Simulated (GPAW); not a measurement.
# Ag3SI (Pm-3m) in GPAW: convergence with k mesh

Aim: find how far k mesh must go before the results for Ag3SI settle, at PBE. This setting moves, with any that are tied to it; all else stays.

All numbers are computed with GPAW 26.7.0; they aren't measurements. Logs are shortened: lines on timing, memory, paths and dates and some standing lists are left out, and cuts for length are marked. The log counts tension as positive stress, the text compression.

**1. The crystal as given**

The structure is cubic, space group Pm-3m (No. 221). The conventional cell has a = 4.890 Å, b = 4.890 Å, c = 4.890 Å, α = 90.00°, β = 90.00°, γ = 90.00°. I (site symmetry m-3m) is surrounded by 12 Ag at 3.46 Å. Around Ag (site symmetry 4/mmm) lie 2 S at 2.44 Å. S (site symmetry m-3m) has 6 Ag at 2.44 Å as nearest neighbours.

**2. With k mesh 2 × 2 × 2**

File run.py:

```python
from ase import Atoms
from ase.dft.bandgap import bandgap
from ase.io import write
from ase.units import GPa
from gpaw import GPAW, PW

atoms = Atoms(['I', 'Ag', 'Ag', 'Ag', 'S'],
              cell=[[4.89, 0.0, 0.0],
                    [0.0, 4.89, 0.0],
                    [0.0, 0.0, 4.89]],
              scaled_positions=[[0.0, 0.0, 0.0],
                                [0.5, 0.0, 0.5],
                                [0.0, 0.5, 0.5],
                                [0.5, 0.5, 0.0],
                                [0.5, 0.5, 0.5]],
              pbc=True)

calc = GPAW(mode=PW(600),
            xc='PBE',
            kpts={'size': (2, 2, 2), 'gamma': True},
            occupations={'name': 'fermi-dirac', 'width': 0.05},
            nbands=54,
            convergence={'density': 1e-05, 'energy': 1e-05},
            maxiter=100,
            txt='gpaw.txt')
atoms.calc = calc
energy = atoms.get_potential_energy()
forces = atoms.get_forces()
stress = atoms.get_stress()
calc.write('gs.gpw')
write('result.traj', atoms)
print(f'Energy: {energy:.6f} eV')
print('Forces (eV/A):')
print(forces.round(4))
print('Stress (GPa):', (stress / GPa).round(3))
print('Fermi level:', round(calc.get_fermi_level(), 4), 'eV')
print(f'Gap: {bandgap(calc)[0]:.4f} eV, direct: {bandgap(calc, direct=True)[0]:.4f} eV')
```

Potentials or basis: GPAW PAW data sets (gpaw-data 1.2.1), pw.

On the command line:

```sh
> OMP_NUM_THREADS=1 python run.py
```

gpaw.txt:

```text
__  _  _
 | _ |_)|_||  |
 |__||  | ||/\| - 26.7.0

Input parameters:
  mode=PW(ecut=600.0),
  convergence={'density': 1e-05, 'energy': 1e-05},
  kpts=MonkhorstPack(size=(2, 2, 2), gamma=True),
  maxiter=100,
  nbands=54,
  occupations=Occupations(name='fermi-dirac', width=0.05),
  xc=XC(name='PBE')

Diagonalizing LCAO Hamiltonian
Converting LCAO to pw mode
    .-----------.
   /|           |
  / |           |
 *  |           |
 | Ag    S      |
 |  |           |
 |  .--Ag-------.
 | /     Ag    /
 |/           /
 I-----------*

Atoms  # Å, Bohr magnetons
|   | symbol |        x |        y |        z |    initial magnetic moments |
|---|--------|----------|----------|----------|-----------------------------|
| 0 |      I | 0.000000 | 0.000000 | 0.000000 | ( 0.0000,  0.0000,  0.0000) |
| 1 |     Ag | 2.445000 | 0.000000 | 2.445000 | ( 0.0000,  0.0000,  0.0000) |
| 2 |     Ag | 0.000000 | 2.445000 | 2.445000 | ( 0.0000,  0.0000,  0.0000) |
| 3 |     Ag | 2.445000 | 2.445000 | 0.000000 | ( 0.0000,  0.0000,  0.0000) |
| 4 |      S | 2.445000 | 2.445000 | 2.445000 | ( 0.0000,  0.0000,  0.0000) |

Unit cell  # Å
| periodic |        x |        y |        z |  lengths |    angles |
|----------|----------|----------|----------|----------|-----------|
|      yes | 4.890000 | 0.000000 | 0.000000 | 4.890000 | 90.000000 |
|      yes | 0.000000 | 4.890000 | 0.000000 | 4.890000 | 90.000000 |
|      yes | 0.000000 | 0.000000 | 4.890000 | 4.890000 | 90.000000 |

Number of symmetries: 48
Symmetry operations  # r_c * U_cc + t_c -> r_c
|    | kind |            matrix            |
|----|------|------------------------------|
|  0 |  E   |  1, 0, 0,  0, 1, 0,  0, 0, 1 |
|  1 |  σ   |  1, 0, 0,  0, 1, 0,  0, 0,-1 |
|  2 |  σ   |  1, 0, 0,  0, 0, 1,  0, 1, 0 |
|  3 |  C4  |  1, 0, 0,  0, 0, 1,  0,-1, 0 |
|  4 |  C4  |  1, 0, 0,  0, 0,-1,  0, 1, 0 |
|  5 |  σ   |  1, 0, 0,  0, 0,-1,  0,-1, 0 |
|  6 |  σ   |  1, 0, 0,  0,-1, 0,  0, 0, 1 |
|  7 |  C2  |  1, 0, 0,  0,-1, 0,  0, 0,-1 |
|  8 |  σ   |  0, 1, 0,  1, 0, 0,  0, 0, 1 |
|  9 |  C2  |  0, 1, 0,  1, 0, 0,  0, 0,-1 |
| 10 |  C3  |  0, 1, 0,  0, 0, 1,  1, 0, 0 |
| 11 |  S6  |  0, 1, 0,  0, 0, 1, -1, 0, 0 |
| 12 |  S6  |  0, 1, 0,  0, 0,-1,  1, 0, 0 |
| 13 |  C3  |  0, 1, 0,  0, 0,-1, -1, 0, 0 |
| 14 |  C4  |  0, 1, 0, -1, 0, 0,  0, 0, 1 |
| 15 |  S4  |  0, 1, 0, -1, 0, 0,  0, 0,-1 |
| 16 |  C3  |  0, 0, 1,  1, 0, 0,  0, 1, 0 |
| 17 |  S6  |  0, 0, 1,  1, 0, 0,  0,-1, 0 |
| 18 |  σ   |  0, 0, 1,  0, 1, 0,  1, 0, 0 |
| 19 |  C4  |  0, 0, 1,  0, 1, 0, -1, 0, 0 |
| 20 |  C2  |  0, 0, 1,  0,-1, 0,  1, 0, 0 |
| 21 |  S4  |  0, 0, 1,  0,-1, 0, -1, 0, 0 |
| 22 |  S6  |  0, 0, 1, -1, 0, 0,  0, 1, 0 |
| 23 |  C3  |  0, 0, 1, -1, 0, 0,  0,-1, 0 |
| 24 |  S6  |  0, 0,-1,  1, 0, 0,  0, 1, 0 |
| 25 |  C3  |  0, 0,-1,  1, 0, 0,  0,-1, 0 |
| 26 |  C4  |  0, 0,-1,  0, 1, 0,  1, 0, 0 |
| 27 |  σ   |  0, 0,-1,  0, 1, 0, -1, 0, 0 |
| 28 |  S4  |  0, 0,-1,  0,-1, 0,  1, 0, 0 |
| 29 |  C2  |  0, 0,-1,  0,-1, 0, -1, 0, 0 |
| 30 |  C3  |  0, 0,-1, -1, 0, 0,  0, 1, 0 |
| 31 |  S6  |  0, 0,-1, -1, 0, 0,  0,-1, 0 |
| 32 |  C4  |  0,-1, 0,  1, 0, 0,  0, 0, 1 |
| 33 |  S4  |  0,-1, 0,  1, 0, 0,  0, 0,-1 |
| 34 |  S6  |  0,-1, 0,  0, 0, 1,  1, 0, 0 |
| 35 |  C3  |  0,-1, 0,  0, 0, 1, -1, 0, 0 |
| 36 |  C3  |  0,-1, 0,  0, 0,-1,  1, 0, 0 |
| 37 |  S6  |  0,-1, 0,  0, 0,-1, -1, 0, 0 |
| 38 |  σ   |  0,-1, 0, -1, 0, 0,  0, 0, 1 |
| 39 |  C2  |  0,-1, 0, -1, 0, 0,  0, 0,-1 |
| 40 |  σ   | -1, 0, 0,  0, 1, 0,  0, 0, 1 |
| 41 |  C2  | -1, 0, 0,  0, 1, 0,  0, 0,-1 |
| 42 |  C2  | -1, 0, 0,  0, 0, 1,  0, 1, 0 |
| 43 |  S4  | -1, 0, 0,  0, 0, 1,  0,-1, 0 |
| 44 |  S4  | -1, 0, 0,  0, 0,-1,  0, 1, 0 |
| 45 |  C2  | -1, 0, 0,  0, 0,-1,  0,-1, 0 |
| 46 |  C2  | -1, 0, 0,  0,-1, 0,  0, 0, 1 |
[... 87 lines left out ...]

    Using partial waves for Ag as LCAO basis

  S:
    name:    Sulfur
    Z:       16.0
    valence: 6
    core:    10
    charge:  0.0  # [|e|]
    compensation charges:
      type: gauss
      rc: 0.24  # [Å]
      lmax: 2
    cutoffs:
      filter: 1.77  # [Å]
      core: 1.66  # [Å]
    projectors
    | kind |    occ | energy [eV] | rcut [Å] |
    |------|--------|-------------|----------|
    |   3s |  2.000 |     -17.254 |    0.974 |
    |   3p |  4.000 |      -7.008 |    0.979 |
    |    s |        |       9.957 |    0.974 |
    |    p |        |      20.203 |    0.979 |
    |    d |        |       0.000 |    0.900 |

    Using partial waves for S as LCAO basis

Reference energy: -638191.894625  # eV

eigensolver:
  PPCG
  Converge bands: occupied
  niter=2

density mixing:
  MSR1-Mixer
  Pratt-step length: 0.05
  Maximum mixing coefficient: 0.75
  Old densities: 10
  SVD Regularization: 0.005
  Good broyden scale: 1.0
  Trust region scale: 1.0
  Backstep threshold: 4.0
  History deletion threshold: 6.0
  Fourier metric: weight=20.0, sigma=0.015

occupation numbers:
  Fermi-Dirac:
    width: 0.0500  # eV

poisson solver:
  ecut: 4800.0  # eV

xc functional:
  name: PBE with 2 nearest neighbor stencil

convergence criteria:
- Maximum integral of absolute [dens]ity change: 1e-05 electrons / valence electron
- Maximum [total energy] change in last 3 cyles: 1e-05 eV / valence electron
- Maximum integral of absolute [eigenst]ate change: 4e-08 eV^2 / valence electron
maximum number of iterations: 100

SCF iterations
|iter     | |      energy | eigst |  dens |
|---------|-|-------------|-------|-------|
|iter:   1| |  -14.699656 | +0.11 |       |
|iter:   2| |  -14.666152 | -1.91 | -1.49 |
|iter:   3| |  -16.607003 | -1.17 | -1.51 |
|iter:   4| |  -14.049432 | -1.63 | -1.24 |
|iter:   5| |  -14.041909 | -3.28 | -2.05 |
|iter:   6| |  -14.040661 | -4.28 | -2.45 |
|iter:   7| |  -14.040830 | -5.04 | -2.82 |
|iter:   8| |  -14.040838c| -6.39 | -3.70 |
|iter:   9| |  -14.040839c| -7.46c| -4.27 |
|iter:  10| |  -14.040839c| -8.01c| -5.16c|

Converged in 10 steps
Energy contributions relative to reference atoms: (reference = -638191.894625)

Energy contributions:
  Kinetic:          29.604481
  Coulomb:         -28.531377
  Zero:              0.268911
  External:          0.000000
  Xc:              -15.382719
  Entropy:          -0.000272
  Spinorbit:         0.000000
  ----------------------------
  Free energy:     -14.040975
  Extrapolated:    -14.040839

dipole moment: (-39.019035, -39.019035, -39.019035)  # |e|*Ang

Fermi level: 5.819
Eigenvalues  # (at kpt = [0.000, 0.000, 0.000])
| band index |      eig [eV] | occ [0-2] |
|------------|---------------|-----------|
|          0 |       -49.269 |     2.000 |
|        ... |               |           |
|         24 |         2.349 |     2.000 |
|         25 |         2.436 |     2.000 |
|         26 |         2.436 |     2.000 |
|         27 |         2.436 |     2.000 |
|         28 |         2.456 |     2.000 |
|         29 |         3.726 |     2.000 |
[... 8 lines left out ...]
|         38 |        13.303 |     0.000 |
|         39 |        13.303 |     0.000 |
|        ... |               |           |
|         53 |        21.985 |     0.000 |

Gap: 0.761 eV
Transition (v -> c):
  (s=0, k=2, n=31, [0.50, 0.50, 0.00]) -> (s=0, k=0, n=32, [0.00, 0.00, 0.00])
Direct/indirect transitions are different
Direct gap: 0.961 eV
Transition at: (s=0, k=2, n=31, [0.50, 0.50, 0.00])

Forces  # eV/Ang
|        x |        y |        z |
|----------|----------|----------|
|  0.00000 |  0.00000 |  0.00000 |  # I    0
| -0.00000 | -0.00000 |  0.00000 |  # Ag   1
| -0.00000 | -0.00000 | -0.00000 |  # Ag   2
|  0.00000 |  0.00000 | -0.00000 |  # Ag   3
| -0.00000 | -0.00000 | -0.00000 |  # S    4

Stress tensor  # eV/Ang^3
|         x |         y |         z |
|-----------|-----------|-----------|
| -0.027010 |  0.000000 |  0.000000 |
|  0.000000 | -0.027010 |  0.000000 |
|  0.000000 |  0.000000 | -0.027010 |

# Writing to gs.gpw (mode='')
```

stdout:

```text
Energy: -14.040839 eV
Forces (eV/A):
[[ 0.  0.  0.]
 [-0. -0.  0.]
 [-0. -0. -0.]
 [ 0.  0. -0.]
 [-0. -0. -0.]]
Stress (GPa): [-4.328 -4.328 -4.328  0.     0.     0.   ]
Fermi level: 5.8195 eV
Gap: 0.7608 eV, direct: 0.9612 eV
```

It took 15 s on 1 thread of Arm Neoverse V2, shared host; peak memory 0.2 GiB.

Results:

| Property | Result |
| --- | --- |
| Free energy | -14.0410 eV |
| Pressure | 4.3 GPa |
| Band gap on the k mesh | 0.76 eV, indirect (least direct gap 0.96 eV) |

**3. With k mesh 3 × 3 × 3**

Edit run.py of step 2 so:

```diff
@@ -19,3 +19,3 @@
             xc='PBE',
-            kpts={'size': (2, 2, 2), 'gamma': True},
+            kpts={'size': (3, 3, 3), 'gamma': True},
             occupations={'name': 'fermi-dirac', 'width': 0.05},
```

Potentials or basis: GPAW PAW data sets (gpaw-data 1.2.1), pw.

On the command line:

```sh
> OMP_NUM_THREADS=1 python run.py
```

Run time: 15 s. Hardware: 1 thread of Arm Neoverse V2, shared host; peak memory 0.2 GiB.

Results:

| Item | Value |
| --- | --- |
| Free energy | -14.3117 eV |
| Pressure | 3.3 GPa |
| Band gap on the k mesh | 1.03 eV, indirect (least direct gap 2.03 eV) |

**4. With k mesh 4 × 4 × 4**

Edit run.py of step 3 so:

```diff
@@ -19,3 +19,3 @@
             xc='PBE',
-            kpts={'size': (3, 3, 3), 'gamma': True},
+            kpts={'size': (4, 4, 4), 'gamma': True},
             occupations={'name': 'fermi-dirac', 'width': 0.05},
```

On the command line:

```sh
> OMP_NUM_THREADS=1 python run.py
```

Wall time 33 s (1 thread of Arm Neoverse V2, shared host); peak memory 0.22 GiB.

The run converged. Its results:

| Property | Result |
| --- | --- |
| Free energy | -14.2910 eV |
| Pressure | 3.5 GPa |
| Band gap on the k mesh | 0.77 eV, indirect (least direct gap 0.99 eV) |

**5. With k mesh 5 × 5 × 5**

Edit run.py of step 4 so:

```diff
@@ -19,3 +19,3 @@
             xc='PBE',
-            kpts={'size': (4, 4, 4), 'gamma': True},
+            kpts={'size': (5, 5, 5), 'gamma': True},
             occupations={'name': 'fermi-dirac', 'width': 0.05},
```

On the command line:

```sh
> OMP_NUM_THREADS=1 python run.py
```

Wall time 36 s (1 thread of Arm Neoverse V2, shared host); peak memory 0.22 GiB.

The run converged. Its results:

```
Free energy            : -14.2920 eV
Pressure               : 3.4 GPa
Band gap on the k mesh : 0.90 eV, indirect (least direct gap 1.41 eV)
```

**6. With k mesh 6 × 6 × 6**

Edit run.py of step 5 so:

```diff
@@ -19,3 +19,3 @@
             xc='PBE',
-            kpts={'size': (5, 5, 5), 'gamma': True},
+            kpts={'size': (6, 6, 6), 'gamma': True},
             occupations={'name': 'fermi-dirac', 'width': 0.05},
```

Potentials or basis: GPAW PAW data sets (gpaw-data 1.2.1), pw.

On the command line:

```sh
> OMP_NUM_THREADS=1 python run.py
```

Run time: 65 s. Hardware: 1 thread of Arm Neoverse V2, shared host; peak memory 0.26 GiB.

The run converged. Its results:

* Free energy: -14.2919 eV
* Pressure: 3.4 GPa
* Band gap on the k mesh: 0.77 eV, indirect (least direct gap 0.99 eV)

**7. With k mesh 7 × 7 × 7**

Edit run.py of step 6 so:

```diff
@@ -19,3 +19,3 @@
             xc='PBE',
-            kpts={'size': (6, 6, 6), 'gamma': True},
+            kpts={'size': (7, 7, 7), 'gamma': True},
             occupations={'name': 'fermi-dirac', 'width': 0.05},
```

On the command line:

```sh
> OMP_NUM_THREADS=1 python run.py
```

Wall time 65 s (1 thread of Arm Neoverse V2, shared host); peak memory 0.26 GiB.

Results (log left out):

- Free energy: -14.2920 eV
- Pressure: 3.4 GPa
- Band gap on the k mesh: 0.84 eV, indirect (least direct gap 1.22 eV)

**8. Result**

```
   k mesh  energy less the tightest run, at zero smearing (meV/atom)  pressure (GPa)  gap on the mesh (eV)  SCF cycles  CPU time (s)  peak memory (GiB)
2 × 2 × 2                                                      50.23            4.33                 0.761          10            15                0.2
3 × 3 × 3                                                      -3.94            3.31                 1.031          10            15                0.2
4 × 4 × 4                                                       0.19            3.46                 0.769          10            33               0.22
5 × 5 × 5                                                       0.00            3.45                 0.900          11            36               0.22
6 × 6 × 6                                                       0.02            3.45                 0.770          11            65               0.26
7 × 7 × 7                                                       0.00            3.45                 0.837          11            65               0.26
```

Against the tightest run, the energy stays within 1 meV/atom from 4 × 4 × 4 on; the pressure stays within 0.1 GPa from 4 × 4 × 4 on. Not settled before the last step: the gap on the mesh (to 0.01 eV). Meshes of other sizes hit other points, so gaps and Fermi surfaces needn't settle smoothly. The tightest run that finished is the yardstick and may itself not be fully converged.

Caveats: spin-orbit coupling is left out, which moves the levels of the heavy elements; an odd mesh through Γ misses points on the zone boundary, where band edges often lie.
